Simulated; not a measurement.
The system is BW.

```xyz
4
Lattice="1.5809 -4.2411 0.0000 1.5809 4.2411 0.0000 0.0000 0.0000 3.0951" Properties=species:S:1:pos:R:3 pbc="T T T"
W     1.5809    3.0145    0.7738
W     1.5809   -3.0145    2.3213
B     1.5809    0.5176    0.7738
B     1.5809   -0.5176    2.3213
```

The cell comes from a database or a generator and needn't be the stable form of this composition.

| Property | Result |
| --- | --- |
| Program | unnamed code |
| Task | relaxation of cell and atoms |
| Functional | RPBE |
| Dispersion | D4 |
| Potentials or basis | built-in PAW |
| Cutoff | 420 eV (not typed: the program's choice for these potentials) |
| k mesh | 9 × 9 × 9 |
| Occupations | fermi-dirac, width 0.05 eV |
| Spin | no spin polarisation |

At the start: volume 10.38 Å³/atom.

Q: How do energy, volume and symmetry change on relaxing?

A: It ends after 5 steps and the volume is 10.14 Å³/atom (-2.3 %); space group Cmcm (No. 63, to 0.05 Å).

Step by step:
```csv
step,energy change (eV),largest force (eV/Å),volume (Å³)
1,0.0000,0.0670,41.50
2,-0.0261,0.0066,40.60
3,-0.0263,0.0112,40.54
4,-0.0263,0.0032,40.54
5,-0.0254,0.0030,40.54
```

Final structure:
```cif
data_structure
_symmetry_space_group_name_H-M 'P 1'
_symmetry_Int_Tables_number 1
_cell_length_a 4.4897
_cell_length_b 4.4897
_cell_length_c 3.0705
_cell_angle_alpha 90.000
_cell_angle_beta 90.000
_cell_angle_gamma 139.076
_cell_volume 40.54
loop_
_atom_site_label
_atom_site_type_symbol
_atom_site_fract_x
_atom_site_fract_y
_atom_site_fract_z
_atom_site_occupancy
W1 W 0.14483 0.85517 0.25000 1
W2 W 0.85517 0.14483 0.75000 1
B1 B 0.43824 0.56176 0.25000 1
B2 B 0.56176 0.43824 0.75000 1
```

Caveat: the plane-wave basis is chosen anew once the cell has moved, so the energies of steps on either side of that aren't comparable; pairwise dispersion overbinds metals, which lowers pressure and volume; the PAW data sets come from PBE, with cores solved anew for the run's functional, which leaves a small shift of forces and pressure.

Timing: a run of the RPBE+D4 cell relaxation behind this (4 atoms in its input) took 29 s of wall time on one thread of Intel Xeon at 2.3 GHz, with a peak memory of 0.43 GiB. The command was `dft run input.yaml --threads 1 --pin off --max-ram 3584MiB --backend cpu --events-out ev --progress --plain --runs-dir out`. The host was shared with other jobs. The program was a development build.
